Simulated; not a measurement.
The system is TiO2.

```
CELL_PARAMETERS angstrom
6.15358 -1.88347 0.00000
6.15358 1.88347 0.00000
-1.92833 0.00000 6.32897
ATOMIC_POSITIONS crystal
Ti 0.90007 0.90007 0.28960
Ti 0.19529 0.19529 0.28376
Ti 0.09993 0.09993 0.71040
Ti 0.80471 0.80471 0.71624
O 0.36193 0.36193 0.29340
O 0.26349 0.26349 0.65250
O 0.86719 0.86719 0.99529
O 0.73651 0.73651 0.34750
O 0.94165 0.94165 0.63002
O 0.13281 0.13281 0.00471
O 0.63807 0.63807 0.70660
O 0.05835 0.05835 0.36998
```

The cell comes from a database or a generator and needn't be the stable form of this composition.

Base run:

| Item | Value |
| --- | --- |
| Program | unnamed code |
| Functional | r2SCAN |
| Potentials or basis | all-electron LAPW, scalar-relativistic |
| Cutoff | 452 eV (chosen from the basis error) |
| Basis error allowed | 0.002 eV/atom |
| k mesh | 8 × 8 × 4 |
| Occupations | fermi-dirac, width 0.05 eV |
| Spin | no spin polarisation |

Its results: band gap on the k mesh 3.11 eV, indirect (least direct gap 3.29 eV); pressure -5.8 GPa; largest force 0.270 eV/Å.

**Question.** The run is repeated on the same cell with these changes: functional from r2SCAN to PBEsol. What comes out?

**Answer.** Band gap on the k mesh 2.71 eV, indirect (least direct gap 2.89 eV); pressure -6.7 GPa; largest force 0.162 eV/Å.

r2SCAN gives the wider gap, since meta-GGAs in the generalised Kohn-Sham scheme recover part of the derivative discontinuity.

Wall times with 12 atoms in the input: r2SCAN band structure, 84 s; PBEsol band structure, 90 s. They ran on 8 threads of Intel Xeon Platinum 8488C (Sapphire Rapids). Launch command: `dft run input.yaml --threads 8 --pin off --max-ram 24576MiB --backend cpu --events-out ev --progress --plain --runs-dir out`. The times give a sense of scale, and aren't a controlled comparison. The hosts were shared, and the program was a development build.
